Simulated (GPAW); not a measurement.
Wanted: an ASE script for a GPAW 26.7.0 run.

| Quantity | Value |
| --- | --- |
| Task | relaxation of cell and atoms |
| Functional | PBEsol |
| Dispersion | D3(BJ) |
| Potentials or basis | PAW data sets generated in the run's folder for this functional |
| Cutoff | 800 eV |
| Basis | pw |
| k mesh | 10 × 10 × 10 |
| Occupations | fermi-dirac, width 0.05 eV |
| Spin | no spin polarisation |
| Target pressure | 1 GPa |
| Maxiter | 150 |
| Optimizer | FIRE |
| Fmax | 0.02 eV/Å |
| Max steps | 100 |
| Target pressure | 1 GPa |
| Convergence | density=1e-05 forces=0.0001 |

Crystal: TaN.

```xyz
2
Lattice="0.0000 2.2113 2.2113 2.2113 0.0000 2.2113 2.2113 2.2113 0.0000" Properties=species:S:1:pos:R:3 pbc="T T T"
Ta    2.2113    2.2113    2.2113
N     0.0000    0.0000    0.0000
```

The cell comes from a database or a generator and needn't be the stable form of this composition.

These files were run (other wordings do the same):

run.py

```python
from ase import Atoms
from ase.calculators.mixing import SumCalculator
from ase.filters import FrechetCellFilter
from ase.io import write
from ase.optimize import FIRE
from ase.units import GPa
from dftd3.ase import DFTD3
from gpaw import GPAW, PW, setup_paths

setup_paths.insert(0, '.')

atoms = Atoms(['Ta', 'N'],
              cell=[[0.0, 2.211323, 2.211323],
                    [2.211323, 0.0, 2.211323],
                    [2.211323, 2.211323, 0.0]],
              scaled_positions=[[0.5, 0.5, 0.5],
                                [0.0, 0.0, 0.0]],
              pbc=True)

calc = GPAW(mode=PW(800),
            xc='PBEsol',
            kpts={'size': (10, 10, 10), 'gamma': True},
            occupations={'name': 'fermi-dirac', 'width': 0.05},
            nbands=19,
            convergence={'density': 1e-05, 'forces': 0.0001},
            maxiter=150,
            txt='gpaw.txt')
atoms.calc = SumCalculator([calc, DFTD3(method='pbesol', damping='d3bj')])
opt = FIRE(FrechetCellFilter(atoms, scalar_pressure=1 * GPa), trajectory='relax.traj', logfile='-')
done = opt.run(fmax=0.02, steps=100)
calc.write('gs.gpw')
write('result.traj', atoms)
print('Converged:', done)
print('Cell:', atoms.cell.cellpar().round(4))
print('Volume:', round(atoms.get_volume(), 4))
print(atoms.get_scaled_positions().round(5))
```

Potentials or basis: PAW data sets generated in the run's folder for this functional, pw.

Command:

```bash
$ gpaw-setup -f PBEsol N Ta
$ OMP_NUM_THREADS=1 python run.py
```

It gave:

The relaxed volume is 10.23 Å³/atom. The relaxed cell is a = 3.070 Å, b = 3.070 Å, c = 3.070 Å, α = 60.00°, β = 60.00°, γ = 60.00° and the space group after relaxing (to 0.05 Å) is Fm-3m (No. 225). The energy change on relaxing (the enthalpy is what falls) is -30.6 meV/atom and the ionic steps are 18. The pressure after relaxing is 0.9 GPa. The band gap on the k mesh is none (metal or under the smearing width) and the dispersion energy per atom is -0.484 eV.

Caveat: the real-space grid changes only in steps as the cell moves; pairwise dispersion overbinds metals, which lowers pressure and volume.

Wall time 3.5 min on 1 thread of Arm Neoverse V2 (shared host), peak memory 0.35 GiB.
